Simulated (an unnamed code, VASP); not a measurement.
## Two plane-wave programs on Al6Ru

The input INCAR:

```
SYSTEM = Al6Ru
PREC = Accurate
ENCUT = 520
EDIFF = 1E-8
ISMEAR = -1
SIGMA = 0.05
LREAL = .False.
LASPH = .True.
NELM = 100
ALGO = Fast
ISIF = 2
LWAVE = .False.
LCHARG = .False.
GGA = PE
LEFG = .True.
NBANDS = 45
```

KPOINTS

```
Automatic mesh
0
Gamma
  6 6 4
  0 0 0
```

Contents of POSCAR:

```
Al6Ru
1.0
    3.7297716873     -3.2601280980      0.0000000000
    3.7297716873      3.2601280980      0.0000000000
    0.0000000000      0.0000000000      8.9130046800
Al Ru
12 2
Direct
    0.3190148800      0.3190148800      0.0000000000
    0.6809851200      0.6809851200      0.5000000000
    0.6809851200      0.6809851200      0.0000000000
    0.3190148800      0.3190148800      0.5000000000
    0.8571994000      0.1428006000      0.0984101400
    0.1428006000      0.8571994000      0.5984101400
    0.8571994000      0.1428006000      0.4015898600
    0.1428006000      0.8571994000      0.9015898600
    0.0210455800      0.6172270000      0.2500000000
    0.9789544200      0.3827730000      0.7500000000
    0.3827730000      0.9789544200      0.2500000000
    0.6172270000      0.0210455800      0.7500000000
    0.5350265800      0.4649734200      0.2500000000
    0.4649734200      0.5350265800      0.7500000000
```

Input for the unnamed code:

```yaml
crystal:
  lattice:
    - [3.7297716873, -3.260128098, 0.0]
    - [3.7297716873, 3.260128098, 0.0]
    - [0.0, 0.0, 8.91300468]
  atoms:
    - { symbol: Al, position: [0.31901488, 0.31901488, 0.0] }
    - { symbol: Al, position: [0.68098512, 0.68098512, 0.5] }
    - { symbol: Al, position: [0.68098512, 0.68098512, 0.0] }
    - { symbol: Al, position: [0.31901488, 0.31901488, 0.5] }
    - { symbol: Al, position: [0.8571994, 0.1428006, 0.09841014] }
    - { symbol: Al, position: [0.1428006, 0.8571994, 0.59841014] }
    - { symbol: Al, position: [0.8571994, 0.1428006, 0.40158986] }
    - { symbol: Al, position: [0.1428006, 0.8571994, 0.90158986] }
    - { symbol: Al, position: [0.02104558, 0.617227, 0.25] }
    - { symbol: Al, position: [0.97895442, 0.382773, 0.75] }
    - { symbol: Al, position: [0.382773, 0.97895442, 0.25] }
    - { symbol: Al, position: [0.617227, 0.02104558, 0.75] }
    - { symbol: Ru, position: [0.53502658, 0.46497342, 0.25] }
    - { symbol: Ru, position: [0.46497342, 0.53502658, 0.75] }
kpoints:
  mp_grid: { grid: [6, 6, 4] }
scf:
  occupations: { method: fermi_dirac, width: 0.05 }
hamiltonian:
  xc: pbe
  pseudopotentials: { kind: paw }
output:
  forces: true
  stress: true
  populations: true
  efg:
    quadrupole_moments_barn: { Al: 0.1466, Ru: 0.079 }
    contact_densities: true
  write_density: true
  write_potential: true
  elf: true
  volumetric_format: npy
```

The cell comes from a database or a generator and needn't be the stable form of this composition.

Alike in both runs: task electric field gradients; functional PBE; k mesh 6 × 6 × 4; occupations fermi-dirac, width 0.05 eV; no spin polarisation.

|  | VASP | unnamed code |
| --- | --- | --- |
| version | VASP 6.6.1 | unnamed code |
| potentials or method | VASP PAW PBE potentials, release 64 (Al, Ru_pv) | plane-wave PAW, scalar-relativistic |
| plane-wave cutoff (eV) | 520 | 420 |
| valence electrons in the cell | 64 | 68 |

|  | VASP | unnamed code | unnamed code less VASP |
| --- | --- | --- | --- |
| pressure (GPa) | 3.0 | 3.0 | +0.05 |
| largest component of the traceless stress (GPa) | 0.47 | 0.45 | -0.013 |
| rms of the force components (eV/Å) | 0.034 | 0.033 | -0.0014 |
| Vzz of the field gradient on the site that differs most (V/Å²) | -27.7 | -27.1 | +0.62 |

Atom by atom the forces differ by 0.002 eV/Å (rms over components). The two sets of potentials don't hold the same shells in valence. The unnamed code warned: «gradients_without_spin_orbit».

How long it took:

|  | unnamed code | VASP |
| --- | --- | --- |
| wall time | 16 s | not given |
| run on | 1 thread | 1 core |
| processor | Intel Xeon 6975P-C (Granite Rapids) | Intel Xeon 6975P-C (Granite Rapids) |
| launch command | `dft run input.yaml --threads 1 --pin off --max-ram 2560MiB --backend cpu --events-out ev --progress --plain --runs-dir out` | `mpirun -np 1 vasp_std > vasp.out` |

Each run was timed once on a host shared with other jobs, which can slow it. A time includes anything else that the run computed. The unnamed code was a development build.
